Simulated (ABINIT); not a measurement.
Runs of ABINIT 10.8.3 (patched build) on MgBr2. The structure is trigonal, space group P-3m1 (No. 164). Conventional cell: a = 3.810 Å, b = 3.810 Å, c = 6.260 Å, α = 90.00°, β = 90.00°, γ = 120.00°. Br (site symmetry 3m) is surrounded by 3 Mg at 2.70 Å. Around Mg (site symmetry -3m) lie 6 Br at 2.70 Å. 

```tsv
task	level	potentials or basis	cell	k mesh	cutoff (eV)	cell freedom (optcell)	cutoff smearing ecutsm (Ha)	optimiser (ionmov)	force stop (Ha/bohr)	fine-grid cutoff	gap on the mesh (eV)	pressure (GPa)	relaxed volume (Å³/atom)	largest force (eV/Å)
band structure	PBEsol	PseudoDojo NC SR PBEsol v0.4.1 standard	as given	8 × 8 × 5	1143	-	-	-	-	-	4.12	-0.9	-	0.40
single point	PBEsol	PseudoDojo NC SR PBEsol v0.4.1 standard	as given	8 × 8 × 5	1143	-	-	-	-	-	4.12	-0.9	-	0.40
relaxation of cell and atoms	r2SCAN	JTH PAW PBE v2.0	relaxed	6 × 6 × 4	626	2	0.5	2	0.0001	1224.51 eV	5.29	0.0	(a)	-
single point	PBEsol	PseudoDojo NC SR PBEsol v0.4.1 standard	atoms moved at random, drawn with an rms of 0.05 Å	8 × 8 × 5	1143	-	-	-	-	-	4.02	-1.1	-	0.65
relaxation of cell and atoms	PBEsol	PseudoDojo NC SR PBEsol v0.4.1 standard	relaxed	7 × 7 × 4	1143	2	0.5	2	0.0001	-	4.41	0.0	27.85	-
```

Alike in all rows: no spin polarisation; smearing fermi-dirac 0.05 eV.

Q: Estimate the missing entries.

A: (a) 28.05.

Caveats: the cell's inner coordinates are idealised or old, which leaves forces on the atoms (some runs); this functional lacks dispersion, which binds the layers, so the pressure and a relaxed spacing across them are unreliable (some runs); an odd mesh through Γ misses points on the zone boundary, where band edges often lie (some runs); the PAW data sets were made with another functional, which shifts forces and pressure a little (some runs).

A k mesh can miss the band edges, and the runs leave out spin-orbit coupling on Br.

Wall time of the runs with 3 atoms in the input: PBEsol band structure, 47 s; PBEsol single point (2 runs), 27 s to 1.8 min each; PBEsol cell relaxation, 7.2 min; r2SCAN cell relaxation, 7.3 min. They ran on 4 MPI ranks of Arm Neoverse V1 or Intel Xeon 6975P-C (Granite Rapids). Launch command: `mpirun --bind-to none -np 4 abinit run.abi > log 2>&1`. Each time covers all that its run computed. The hosts were shared with other jobs.
